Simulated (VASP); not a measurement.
A run of VASP 6.6.1 is set up as follows.

POSCAR

```
CaIrO3
1.0
    1.5733000000     -4.9345000000      0.0000000000
    1.5733000000      4.9345000000      0.0000000000
    0.0000000000      0.0000000000      7.3019000000
Ir Ca O
2 2 6
Direct
    0.0000000000      0.0000000000      0.0000000000
    0.0000000000      0.0000000000      0.5000000000
    0.7502000000      0.2498000000      0.2500000000
    0.2498000000      0.7502000000      0.7500000000
    0.6276000000      0.3724000000      0.5505000000
    0.3724000000      0.6276000000      0.0505000000
    0.3724000000      0.6276000000      0.4495000000
    0.6276000000      0.3724000000      0.9495000000
    0.0756000000      0.9244000000      0.2500000000
    0.9244000000      0.0756000000      0.7500000000
```

INCAR.step1

```
ALGO = Normal
EDIFF = 1E-6
ENCUT = 520
GGA = RP
ISIF = 2
ISMEAR = -1
LASPH = T
LCHARG = T
LMAXMIX = 4
LREAL = F
LWAVE = F
NBANDS = 48
NELM = 80
PREC = Accurate
SIGMA = 0.05
```

The input KPOINTS.step1:

```
k-points
0
Gamma
  7 7 3
```

The input INCAR.step2:

```
ALGO = Normal
EDIFF = 1E-6
ENCUT = 520
GGA = RP
ICHARG = 11
ISIF = 2
ISMEAR = 0
LASPH = T
LCHARG = F
LMAXMIX = 4
LREAL = F
LWAVE = F
NBANDS = 48
NELM = 80
PREC = Accurate
SIGMA = 0.05
```

Contents of KPOINTS.step2:

```
path GXSRAZGYX1A1TY,ZT
10
line-mode
reciprocal
 0.0000000000  0.0000000000  0.0000000000  G
 0.2754142201  0.2754142201  0.0000000000  X

 0.2754142201  0.2754142201  0.0000000000  X
 0.0000000000  0.5000000000  0.0000000000  S

 0.0000000000  0.5000000000  0.0000000000  S
 0.0000000000  0.5000000000  0.5000000000  R

 0.0000000000  0.5000000000  0.5000000000  R
 0.2754142201  0.2754142201  0.5000000000  A

 0.2754142201  0.2754142201  0.5000000000  A
 0.0000000000  0.0000000000  0.5000000000  Z

 0.0000000000  0.0000000000  0.5000000000  Z
 0.0000000000  0.0000000000  0.0000000000  G

 0.0000000000  0.0000000000  0.0000000000  G
-0.5000000000  0.5000000000  0.0000000000  Y

-0.5000000000  0.5000000000  0.0000000000  Y
-0.2754142201  0.7245857799  0.0000000000  X1

-0.2754142201  0.7245857799  0.0000000000  X1
-0.2754142201  0.7245857799  0.5000000000  A1

-0.2754142201  0.7245857799  0.5000000000  A1
-0.5000000000  0.5000000000  0.5000000000  T

-0.5000000000  0.5000000000  0.5000000000  T
-0.5000000000  0.5000000000  0.0000000000  Y

 0.0000000000  0.0000000000  0.5000000000  Z
-0.5000000000  0.5000000000  0.5000000000  T
```

Potentials or basis: VASP PAW PBE potentials, release 64 (Ir, Ca_sv, O).

Command:

```bash
$ cat potpaw_PBE.64/Ir/POTCAR potpaw_PBE.64/Ca_sv/POTCAR potpaw_PBE.64/O/POTCAR > POTCAR
$ cp INCAR.step1 INCAR
$ cp KPOINTS.step1 KPOINTS
$ mpirun -np 1 vasp_std > vasp.out
$ cp INCAR.step2 INCAR
$ cp KPOINTS.step2 KPOINTS
$ mpirun -np 1 vasp_std > vasp.out
```

What does it give for the band gap along the path?

None (metal or under the smearing width).

Levels at the corners of the path, in eV from the Fermi level:
| point | band 35 | band 36 | band 37 | band 38 | band 39 | band 40 |
| --- | --- | --- | --- | --- | --- | --- |
| Γ | -1.43 | -0.11 | -0.09 | 0.32 | 2.65 | 3.01 |
| X | -1.17 | -1.12 | -0.09 | 0.51 | 2.30 | 2.41 |
| X | -1.17 | -1.12 | -0.09 | 0.51 | 2.30 | 2.41 |
| S | -1.23 | -1.16 | -0.03 | 0.49 | 2.43 | 2.51 |
| S | -1.23 | -1.16 | -0.03 | 0.49 | 2.43 | 2.51 |
| R | -0.89 | -0.89 | 0.04 | 0.04 | 2.50 | 2.50 |
| R | -0.89 | -0.89 | 0.04 | 0.04 | 2.50 | 2.50 |
| A | -0.86 | -0.86 | 0.03 | 0.03 | 2.34 | 2.34 |
| A | -0.86 | -0.86 | 0.03 | 0.03 | 2.34 | 2.34 |
| Z | -0.55 | -0.55 | 0.13 | 0.13 | 3.03 | 3.03 |
| Z | -0.55 | -0.55 | 0.13 | 0.13 | 3.03 | 3.03 |
| Γ | -1.43 | -0.11 | -0.09 | 0.32 | 2.65 | 3.01 |
| Γ | -1.43 | -0.11 | -0.09 | 0.32 | 2.65 | 3.01 |
| Y | -1.64 | -0.03 | 0.00 | 0.28 | 2.23 | 3.49 |
| Y | -1.64 | -0.03 | 0.00 | 0.28 | 2.23 | 3.49 |
| X1 | -1.17 | -1.12 | -0.09 | 0.51 | 2.30 | 2.41 |
| X1 | -1.17 | -1.12 | -0.09 | 0.51 | 2.30 | 2.41 |
| A1 | -0.86 | -0.86 | 0.03 | 0.03 | 2.34 | 2.34 |
| A1 | -0.86 | -0.86 | 0.03 | 0.03 | 2.34 | 2.34 |
| T | -0.61 | -0.61 | 0.10 | 0.10 | 3.23 | 3.23 |
| T | -0.61 | -0.61 | 0.10 | 0.10 | 3.23 | 3.23 |
| Y | -1.64 | -0.03 | 0.00 | 0.28 | 2.23 | 3.49 |
| Z | -0.55 | -0.55 | 0.13 | 0.13 | 3.03 | 3.03 |
| T | -0.61 | -0.61 | 0.10 | 0.10 | 3.23 | 3.23 |

Caveat: the log is that of the step along the path at fixed density, whose energy, stress, charges and moments have no meaning; spin-orbit coupling is left out, which moves the levels of the heavy elements.

**The experiment to reproduce.**

From “CaIrO3: a Spin-Orbit Mott Insulator Beyond the jeff = 1/2 Ground State”, 2014, arxiv:1402.0893, for a bulk crystal of CaIrO3: band gap 0.34 eV (from transport).

A measured gap of CaIrO3 is 0.34 eV (from transport; quoted in “CaIrO3: a Spin-Orbit Mott Insulator Beyond the jeff = 1/2 Ground State”, 2014, arxiv:1402.0893); the calculated 0.00 eV misses it by -0.34 eV. Spin-orbit coupling on Ir is left out. The value is that of RPBE, without temperature or zero-point motion. Semilocal functionals fall short of measured gaps as a rule.

Cost: the RPBE band structure behind this (10 atoms in its input) took 12 min on one MPI rank of Intel Xeon 6975P-C (Granite Rapids). The host was shared, so the time is rough.
